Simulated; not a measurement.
## Magnetic states of CoCu₂SnSe₄

```yaml
crystal:
  lattice:
    - [-5.66760, 5.66760, 11.31460]
    - [2.83380, -2.83380, 5.65730]
    - [2.83380, 2.83380, -5.65730]
  atoms:
    - { symbol: Co, position: [0.00000, 0.00000, 0.00000] }
    - { symbol: Cu, position: [0.37500, 0.25000, 0.50000] }
    - { symbol: Cu, position: [0.12500, 0.75000, 0.50000] }
    - { symbol: Sn, position: [0.25000, 0.50000, 0.00000] }
    - { symbol: Se, position: [0.18510, 0.37020, 0.47880] }
    - { symbol: Se, position: [0.31490, 0.10860, 0.00000] }
    - { symbol: Se, position: [0.44570, 0.89140, 0.52120] }
    - { symbol: Se, position: [0.05430, 0.62980, 0.00000] }
    - { symbol: Co, position: [0.50000, 0.00000, 0.00000] }
    - { symbol: Cu, position: [0.87500, 0.25000, 0.50000] }
    - { symbol: Cu, position: [0.62500, 0.75000, 0.50000] }
    - { symbol: Sn, position: [0.75000, 0.50000, 0.00000] }
    - { symbol: Se, position: [0.68510, 0.37020, 0.47880] }
    - { symbol: Se, position: [0.81490, 0.10860, 0.00000] }
    - { symbol: Se, position: [0.94570, 0.89140, 0.52120] }
    - { symbol: Se, position: [0.55430, 0.62980, 0.00000] }
```

Computed with plane-wave PAW DFT: PBE, 420 eV cutoff, 3×6×6 Γ-centred mesh, fermi-dirac occupations of width 0.050 eV. The atoms are fixed and numbered as listed; spin is collinear, without spin-orbit coupling.

The cycle has several fixed points for this cell. Moments (μB):

```json
{"state": "A", "Co1": "0.00", "Co9": "0.00", "other atoms together": "0.00", "size of the net moment a cell": "0.00"}
{"state": "B", "Co1": "2.07", "Co9": "2.07", "other atoms together": "0.79", "size of the net moment a cell": "5.66"}
{"state": "C", "Co1": "2.03", "Co9": "-2.03", "other atoms together": "0.00", "size of the net moment a cell": "0.00"}
```

Site moments are taken in small spheres that don't touch (radius about 0.4 of the atom's shortest bond), so those of the magnetic atoms read low, and they needn't add up to the net moment. State A was run without spin polarisation.

Problem. Which state has the lowest energy at zero smearing, and how far up are the others?

Solution. State C (antiparallel, compensated) is lowest; B (parallel moments) lies 7.4 meV above it, A (without moments) lies 85 meV above it, all counted an atom of the cell.

Problem. How much does the cell gain by forming moments?

Solution. 85 meV an atom of the cell, or 683 meV for each Co atom, against state A, which has none. A run without spin would miss this and give wrong energies and forces. That state isn't the paramagnet, which keeps its moments, so this is no ordering energy.

The cell is that of a Crystallography Open Database entry, unchanged but doubled along one cell vector so that moments can oppose.

Caveats: only orders that fit this cell and collinear spins were tried, so the true order may need a larger cell or canted moments; atoms and cell are not relaxed, and each state would relax in its own way; semilocal functionals without U often misplace the states of 3d oxides, halides and chalcogenides; the k mesh is coarse, so differences of a few meV are uncertain where a state is a metal; one start a pattern, so a lower state of the same pattern may exist; the atoms stand off equilibrium, with forces up to 0.7 eV/Å.
